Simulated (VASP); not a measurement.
Input of a VASP 6.6.1 run:

File INCAR:

```
SYSTEM = LiO2
PREC = Accurate
ENCUT = 520
EDIFF = 1E-6
ISMEAR = 0
SIGMA = 0.1
LREAL = .FALSE.
LASPH = .TRUE.
NELM = 100
ALGO = Fast
ISIF = 2
LWAVE = .FALSE.
LCHARG = .FALSE.
GGA = PS
NBANDS = 24
```

KPOINTS

```
Automatic mesh
0
G
  12 12 8
  0 0 0
```

POSCAR

```
LiO2
1.0
    2.2759332719      2.2759332719      0.0000000000
   -2.2759332719      2.2759332719      0.0000000000
    0.0000000000      0.0000000000      4.3697918821
Li O
2 4
Direct
    0.0000000000      0.0000000000      0.0000000000
    0.5000000000      0.5000000000      0.5000000000
    0.0000000000      0.5000000000      0.7500000000
    0.5000000000      0.0000000000      0.7500000000
    0.5000000000      0.0000000000      0.2500000000
    0.0000000000      0.5000000000      0.2500000000
```

Potentials or basis: VASP PAW PBE potentials, release 64 (Li_sv, O).

Run with:

```console
$ cat potpaw_PBE.64/Li_sv/POTCAR potpaw_PBE.64/O/POTCAR > POTCAR
$ mpirun -np 1 vasp_std > vasp.out
```

Question: Predict the band gap on the k mesh.

Answer: None (metal or under the smearing width).

The PBEsol single point behind this (6 atoms in its input) needed 49 s on one MPI rank of Intel Xeon 6975P-C (Granite Rapids). The host was shared with other jobs, which can slow a run.
